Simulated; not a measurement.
# TaRu (Cmmm): convergence with k mesh

Aim: find how far k mesh must go before the results for TaRu settle, at r2SCAN. This setting moves, with any that are tied to it; all else stays.

Program: an electronic-structure code. These are calculated values, not measurements. Logs are shortened: lines on timing, memory, paths and dates and some standing lists are left out, and cuts for length are marked.

### Step 1. The crystal as given

It takes space group Cmmm (No. 65, orthorhombic). The conventional cell has a = 3.308 Å, b = 4.683 Å, c = 4.162 Å, α = 90.00°, β = 90.00°, γ = 90.00°. Ta (site symmetry mmm) has 4 Ru at 2.66 Å and 4 Ta at 2.87 Å as nearest neighbours. Ru (site symmetry mmm) has 4 Ta at 2.66 Å and 4 Ru at 2.87 Å as nearest neighbours.

The cell comes from a database or a generator and needn't be the stable form of this composition.

### Step 2. With k mesh 3 × 3 × 2

File input.yaml:

```yaml
crystal:
  lattice:
    - [1.654122, -2.341613, 0.0]
    - [1.654122, 2.341613, 0.0]
    - [0.0, 0.0, 4.162423]
  atoms:
    - { symbol: Ta, position: [0.5, 0.5, 0.5] }
    - { symbol: Ru, position: [0.0, 0.0, 0.0] }
hamiltonian:
  xc: r2scan
  pseudopotentials: { kind: paw }
kpoints:
  mp_grid: { grid: [3, 3, 2] }
scf:
  occupations: { method: gaussian, width: 0.1 }
output:
  forces: true
  stress: true
  eigenvalues: true
```

Potentials or basis: built-in PAW.

On the command line:

```sh
$ dft run input.yaml --threads 2 --pin off --max-ram 5632MiB --backend cpu --events-out ev --progress --plain --runs-dir out
```

Run time: 1.2 s. Hardware: 2 threads of Arm Neoverse V1, shared host; peak memory 0.35 GiB.

Results:

* Free energy: -15835.3175 eV
* Pressure: -4.0 GPa
* Band gap on the k mesh: none (metal or under the smearing width)

### Step 3. With k mesh 4 × 4 × 3

input.yaml: that of step 2 with these lines changed.

```diff
@@ -12,3 +12,3 @@
 kpoints:
-  mp_grid: { grid: [3, 3, 2] }
+  mp_grid: { grid: [4, 4, 3] }
 scf:
```

Potentials or basis: built-in PAW.

On the command line:

```sh
$ dft run input.yaml --threads 2 --pin off --max-ram 5632MiB --backend cpu --events-out ev --progress --plain --runs-dir out
```

Run time: 1.3 s. Hardware: 2 threads of Arm Neoverse V1, shared host; peak memory 0.35 GiB.

Results:

- Free energy: -15835.3063 eV
- Pressure: -5.7 GPa
- Band gap on the k mesh: none (metal or under the smearing width)

### Step 4. With k mesh 5 × 5 × 3

input.yaml: that of step 3 with these lines changed.

```diff
@@ -12,3 +12,3 @@
 kpoints:
-  mp_grid: { grid: [4, 4, 3] }
+  mp_grid: { grid: [5, 5, 3] }
 scf:
```

On the command line:

```sh
$ dft run input.yaml --threads 2 --pin off --max-ram 5632MiB --backend cpu --events-out ev --progress --plain --runs-dir out
```

Wall time 1.4 s (2 threads of Arm Neoverse V1, shared host); peak memory 0.36 GiB.

What came out:

```yaml
Free_energy: -15835.3620 eV
Pressure: -5.5 GPa
Band_gap_on_the_k_mesh: none (metal or under the smearing width)
```

### Step 5. With k mesh 6 × 6 × 4

input.yaml: that of step 4 with these lines changed.

```diff
@@ -12,3 +12,3 @@
 kpoints:
-  mp_grid: { grid: [5, 5, 3] }
+  mp_grid: { grid: [6, 6, 4] }
 scf:
```

On the command line:

```sh
$ dft run input.yaml --threads 2 --pin off --max-ram 5632MiB --backend cpu --events-out ev --progress --plain --runs-dir out
```

It took 2.1 s on 2 threads of Arm Neoverse V1, shared host; peak memory 0.38 GiB.

Results:

```yaml
Free_energy: -15835.3249 eV
Pressure: -4.9 GPa
Band_gap_on_the_k_mesh: none (metal or under the smearing width)
```

### Step 6. With k mesh 7 × 7 × 5

input.yaml: that of step 5 with these lines changed.

```diff
@@ -12,3 +12,3 @@
 kpoints:
-  mp_grid: { grid: [6, 6, 4] }
+  mp_grid: { grid: [7, 7, 5] }
 scf:
```

Potentials or basis: built-in PAW.

On the command line:

```sh
$ dft run input.yaml --threads 2 --pin off --max-ram 5632MiB --backend cpu --events-out ev --progress --plain --runs-dir out
```

It took 2.2 s on 2 threads of Arm Neoverse V1, shared host; peak memory 0.39 GiB.

The run converged. Its results:

| Quantity | Value |
| --- | --- |
| Free energy | -15835.3065 eV |
| Pressure | -4.9 GPa |
| Band gap on the k mesh | none (metal or under the smearing width) |

### Step 7. With k mesh 9 × 9 × 6

input.yaml: that of step 6 with these lines changed.

```diff
@@ -12,3 +12,3 @@
 kpoints:
-  mp_grid: { grid: [7, 7, 5] }
+  mp_grid: { grid: [9, 9, 6] }
 scf:
```

On the command line:

```sh
$ dft run input.yaml --threads 2 --pin off --max-ram 5632MiB --backend cpu --events-out ev --progress --plain --runs-dir out
```

Run time: 4.1 s. Hardware: 2 threads of Arm Neoverse V1, shared host; peak memory 0.43 GiB.

The run converged. Its results:

* Free energy: -15835.3420 eV
* Pressure: -5.4 GPa
* Band gap on the k mesh: none (metal or under the smearing width)

### Step 8. With k mesh 11 × 11 × 7

input.yaml: that of step 7 with these lines changed.

```diff
@@ -12,3 +12,3 @@
 kpoints:
-  mp_grid: { grid: [9, 9, 6] }
+  mp_grid: { grid: [11, 11, 7] }
 scf:
```

On the command line:

```sh
$ dft run input.yaml --threads 2 --pin off --max-ram 5632MiB --backend cpu --events-out ev --progress --plain --runs-dir out
```

Wall time 5.1 s (2 threads of Arm Neoverse V1, shared host); peak memory 0.45 GiB.

Results (log left out):

```yaml
Free_energy: -15835.3220 eV
Pressure: -5.2 GPa
Band_gap_on_the_k_mesh: none (metal or under the smearing width)
```

### Step 9. With k mesh 13 × 13 × 9

input.yaml: that of step 8 with these lines changed.

```diff
@@ -12,3 +12,3 @@
 kpoints:
-  mp_grid: { grid: [11, 11, 7] }
+  mp_grid: { grid: [13, 13, 9] }
 scf:
```

Potentials or basis: built-in PAW.

On the command line:

```sh
$ dft run input.yaml --threads 2 --pin off --max-ram 5632MiB --backend cpu --events-out ev --progress --plain --runs-dir out
```

It took 8 s on 2 threads of Arm Neoverse V1, shared host; peak memory 0.5 GiB.

It converged, with:

```yaml
Free_energy: -15835.3289 eV
Pressure: -5.2 GPa
Band_gap_on_the_k_mesh: none (metal or under the smearing width)
```

### Step 10. With k mesh 16 × 16 × 11

input.yaml: that of step 9 with these lines changed.

```diff
@@ -12,3 +12,3 @@
 kpoints:
-  mp_grid: { grid: [13, 13, 9] }
+  mp_grid: { grid: [16, 16, 11] }
 scf:
```

Potentials or basis: built-in PAW.

On the command line:

```sh
$ dft run input.yaml --threads 2 --pin off --max-ram 5632MiB --backend cpu --events-out ev --progress --plain --runs-dir out
```

The log of the run:

```text
Warning: RAYON_NUM_THREADS=2 ignored (pool sized by the plan → 2); use --threads N
Engine: dft, aarch64-unknown-linux-gnu
Pseudopotentials: kind: paw
Pseudopotential: Ta, paw, valence charge 13, recommended cutoff 500 eV (meta_gga), Ta.paw
Pseudopotential: Ru, paw, valence charge 16, recommended cutoff 500 eV (meta_gga), Ru.paw
Functional definition: r2SCAN
  parameter k0 = 0.174
  parameter k1 = 0.065
  parameter a1 = 4.9479
  exchange = r2scan_x(k0 = k0, k1 = k1, a1 = a1)
  correlation = r2scan_c
Crystal: 2 atoms, lattice volume = 32.245 Å³
Basis set: ecut = 500 eV, 817 PW (Γ), exchange–correlation on 96×96×128 points (64 copies of the dense FFT grid, shifted against one another)
Bands: 19, of which v1, the nominal top of the filled ones, is band 15 counted from 1 (14 counted from 0)
Symmetry: 8 space group operations
Space group: Cmmm (ITA 65), of the structure as read, at distance tolerance 3.2e-5 Å
k-points: 438 of 2816
Non-local potential: Ta, projectors of the file, l = 0: 3, l = 1: 2, l = 2: 2, l = 3: 1
Non-local potential: Ru, projectors of the file, l = 0: 3, l = 1: 2, l = 2: 2, l = 3: 1
PAW form: soft (Blöchl's): semilocal exchange-correlation on the pseudo side does not see the compensation charge
PAW frozen core: Ta, regenerated for the run's functional (the file was generated under x = pbe(κ = 0.804, μ = 0.2195149727645171), c = pbe(β = 0.06672455060314922))
PAW frozen core: Ru, regenerated for the run's functional (the file was generated under x = pbe(κ = 0.804, μ = 0.2195149727645171), c = pbe(β = 0.06672455060314922))
PAW one-centre angular grid: Ta, 590 points (default); XC on 160 Gauss nodes
PAW one-centre angular grid: Ru, 590 points (default); XC on 160 Gauss nodes
Initial density: superposition of atomic densities (neutral atoms: chi_scale 0, normalization atom), corrected by the library's trained network
Initial wavefunctions: pseudopotential atomic-orbital guess
Functional: x = r2scan, c = r2scan; τ floored in thin density (d = 2e-4 eV/Å³)
SCF iter   1: F=—  HF=-15835.309032 eV  |F-HF|=—  |Δ(HF+E_count)|=         —  Δρ=1.08e-2  dr2=3.99e-2  dr2_τ=3.25e-2  ethr=1.77e-3  ⟨swp⟩=5.3  Hψ=37187  notcnv=0
preconditioner: auto → none  [metal: Δε(μ)=0.005 eV  Ē_g=5.750 eV  σ=0.100 eV  W_gap=0.03  n_scr=6 (ndim 8)  ℏωp=23.6 eV  f_vac=0.000  D(μ)=2.39/eV (n_scr^D=22)  sad-step TF]
SCF iter   2: F=—  HF=-15835.327779 eV  |F-HF|=—  |Δ(HF+E_count)|=   1.87e-2  Δρ=6.61e-3  dr2=2.07e-2  dr2_τ=3.04e-3  ethr=1.38e-4  ⟨swp⟩=2.2  Hψ=15871  notcnv=0  defer=13
SCF iter   3: F=—  HF=-15835.327033 eV  |F-HF|=—  |Δ(HF+E_count)|=   7.46e-4  Δρ=4.54e-3  dr2=7.74e-3  dr2_τ=8.32e-4  ethr=7.13e-5  ⟨swp⟩=2.1  Hψ=9523  notcnv=0  defer=13
SCF iter   4: F=—  HF=-15835.326882 eV  |F-HF|=—  |Δ(HF+E_count)|=   1.51e-4  Δρ=1.78e-3  dr2=1.12e-3  dr2_τ=2.41e-5  ethr=2.67e-5  ⟨swp⟩=1.0  Hψ=8202  notcnv=0  defer=13
SCF iter   5: F=—  HF=-15835.326872 eV  |F-HF|=—  |Δ(HF+E_count)|=   1.01e-5  Δρ=3.91e-4  dr2=3.94e-5  dr2_τ=1.98e-6  ethr=3.86e-6  ⟨swp⟩=1.0  Hψ=8211  notcnv=0  defer=13
SCF iter   6: F=—  HF=-15835.326881 eV  |F-HF|=—  |Δ(HF+E_count)|=   9.11e-6  Δρ=7.65e-5  dr2=1.32e-6  dr2_τ=1.86e-7  ethr=1.36e-7  ⟨swp⟩=2.3  Hψ=12211  notcnv=0  defer=13
SCF iter   7: F=—  HF=-15835.326881 eV  |F-HF|=—  |Δ(HF+E_count)|=   4.31e-7  Δρ=2.48e-5  dr2=3.31e-7  dr2_τ=1.08e-8  ethr=4.56e-9  ⟨swp⟩=2.1  Hψ=12598  notcnv=0  defer=13
SCF iter   8: F=-15835.326881 eV  HF=-15835.326881 eV  |F-HF|=4.67e-9  |Δ(HF+E_count)|=   1.72e-9  Δρ=4.09e-6  dr2=7.40e-9  dr2_τ=1.15e-9  ethr=3.45e-10  ⟨swp⟩=5.5  Hψ=29930  notcnv=0
SCF 1 converged in 8 iterations: F = -15835.326881 eV  dr2 = 7.40e-9
SCF converged after 8 iterations
Free energy (F): -15835.326881 eV
Harris-Foulkes:  -15835.326881 eV  (|F-HF|=4.67e-9)
Internal energy: -15835.315087 eV  (E = F + TS)
E sigma→0 (E₀):  -15835.320984 eV
Entropy (-TS):   -0.011795 eV (-5.897 meV/atom)
Fermi energy:    20.463790 eV
--- Per-component energies (eV) ---
  E_band       = -214.094270
  E_kinetic    = 880.089588
  E_local      = -1969.577857  (includes V_loc(G=0)·N_el)
  E_nonlocal   = 358.124452
  E_hartree    = 662.410487
  E_xc         = -388.244287
  E_vxc        = -488.429283  (∫ρ·V_xc dr)
  E_paw        = -11902.076788  (= ΣΔE_a)
  E_vpaw       = -349.167659  (= ΣTr[D̂ρ^β])
  E_aug_tail   = 0.000166  (compensation charges beyond the density's cutoff)
  E_vtau       = 30.044389  (kinetic-family band-sum trace: ∫τ·v_τ [+ j·A + Jᵃ·Aᵃ] dr)
  E_ewald      = -3474.973610
  E_core_change = -1.067236  (= ΣΔE_core)
  E_smearing   = -0.011795  (= −TS)
  E_closure    = -0.000000  (closes the sum)
  Σ components = -15835.326881   (vs F -15835.326881, Δ=0.00e0)
--- Forces (eV/Å), atoms counted from 1 ---
  atom   1  Ta     0.00000000    -0.00000000     0.00000000
  atom   2  Ru    -0.00000000     0.00000000     0.00000000
  max |Σ_I F_I| component: 9.07e-30 eV/Å
--- Stress (GPa, compression-positive) ---
       -4.269843       0.000000       0.000000
        0.000000      -5.162469      -0.000000
        0.000000      -0.000000      -6.167944
  P = ⅓ Tr σ = -5.2001 GPa (-52.001 kbar)
--- Band table (eV; the first three rows and the last of 438) ---
  k-point 0: bands = ["-54.4022", "-49.3430", "-23.7410", "-23.5006", "-23.3275", "-15.2522", "-14.8115", "-14.6653", "11.8426", "14.7891", "16.6878", "17.6011", "18.7653", "20.1173", "20.1740", "21.5222", "22.9023", "24.2539", "24.4593"]
  k-point 1: bands = ["-54.4020", "-49.3432", "-23.7384", "-23.5003", "-23.3275", "-15.2593", "-14.8131", "-14.6653", "11.9515", "14.8361", "16.7268", "17.6924", "18.7991", "20.0998", "20.1029", "21.2520", "22.7982", "24.1543", "24.4152"]
  k-point 2: bands = ["-54.4016", "-49.3439", "-23.7315", "-23.4993", "-23.3274", "-15.2783", "-14.8173", "-14.6651", "12.2683", "14.9598", "16.8393", "17.9579", "18.8952", "19.8947", "20.0647", "20.5843", "22.4468", "23.9100", "24.3018"]
  k-point 437: bands = ["-54.3442", "-49.2397", "-23.7206", "-23.6607", "-23.6435", "-15.6832", "-15.2492", "-15.1527", "16.0976", "16.5039", "16.5602", "17.5342", "18.0829", "19.3718", "20.7253", "21.6790", "22.4966", "27.0780", "27.3718"]
```

Wall time 14 s (2 threads of Arm Neoverse V1, shared host); peak memory 0.6 GiB.

What came out:

```
Free energy            : -15835.3269 eV
Pressure               : -5.2 GPa
Band gap on the k mesh : none (metal or under the smearing width)
```

### Step 11. Result

| k mesh | energy less the tightest run, at zero smearing (meV/atom) | pressure (GPa) | SCF cycles | CPU time (s) | peak memory (GiB) |
| --- | --- | --- | --- | --- | --- |
| 3 × 3 × 2 | 5.92 | -3.97 | 9 | 2.2 | 0.35 |
| 4 × 4 × 3 | 9.20 | -5.66 | 8 | 2.4 | 0.35 |
| 5 × 5 × 3 | -19.09 | -5.48 | 7 | 2.6 | 0.36 |
| 6 × 6 × 4 | 1.21 | -4.94 | 8 | 3.9 | 0.38 |
| 7 × 7 × 5 | 10.98 | -4.87 | 8 | 4.3 | 0.39 |
| 9 × 9 × 6 | -8.44 | -5.35 | 8 | 7.9 | 0.43 |
| 11 × 11 × 7 | 2.65 | -5.17 | 8 | 9.9 | 0.45 |
| 13 × 13 × 9 | -0.96 | -5.21 | 8 | 16 | 0.5 |
| 16 × 16 × 11 | 0.00 | -5.20 | 8 | 27 | 0.6 |

Against the tightest run, the energy stays within 1 meV/atom from 13 × 13 × 9 on; the pressure stays within 0.1 GPa from 11 × 11 × 7 on. Meshes of other sizes hit other points, so gaps and Fermi surfaces needn't settle smoothly. The tightest run that finished is the yardstick and may itself not be fully converged.

Caveats: the PAW data sets come from PBE, with cores solved anew for the run's functional, which leaves a small shift of forces and pressure.
